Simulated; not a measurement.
TiH$_{2}$: zone-centre modes under pressure

TiH$_{2}$, Fm-3m, a = 4.380 Å. The structure is a COD entry; whether it is the stable form wasn't checked. The program: PBEsol, PAW, 420 eV, Γ-centred 18×18×18 mesh on 3 atoms, Fermi-Dirac smearing 0.15 eV; no spin polarisation. Cell and atoms are relaxed at each pressure with the symmetry kept; optical modes at Γ by linear response, in cm⁻¹, matched by rank (the highest 2 distinct ones).

```
P (GPa) V (Å³/atom)      ω1      ω2
      0        7.002  1157.2  1315.4
      3        6.869       ?       ?
     10        6.599  1250.3  1396.1
```

Question: Get each mode's Grüneisen parameter γ = −d ln ω/d ln V from the other rows and predict the missing frequencies.

Answer: ln(V/V0) = 0.0000, -0.0192, -0.0593; a line through ln(ω/ω0) of the 2 known rows gives ω1: γ = 1.305, predicted 1186.6, computed 1187.2; ω2: γ = 1.004, predicted 1341.0, computed 1341.2. The worst miss is 0.1 %, or 2 % of the shift under pressure, so a constant γ serves at that level. In a metal these frequencies hang on the mesh and smearing.

The mesh isn't the same in all rows (18×18×18, 20×20×20).

Timing: 3 timed runs behind this (PBEsol phonon) took 97 s to 1.7 min of wall time each, on one thread of Arm Neoverse V1 or Arm Neoverse V2. Launch command: `dft run input.yaml --threads 1 --pin off --max-ram 3072MiB --backend cpu --events-out ev --progress --plain --runs-dir out`. The hosts were shared, and the program was a development build.
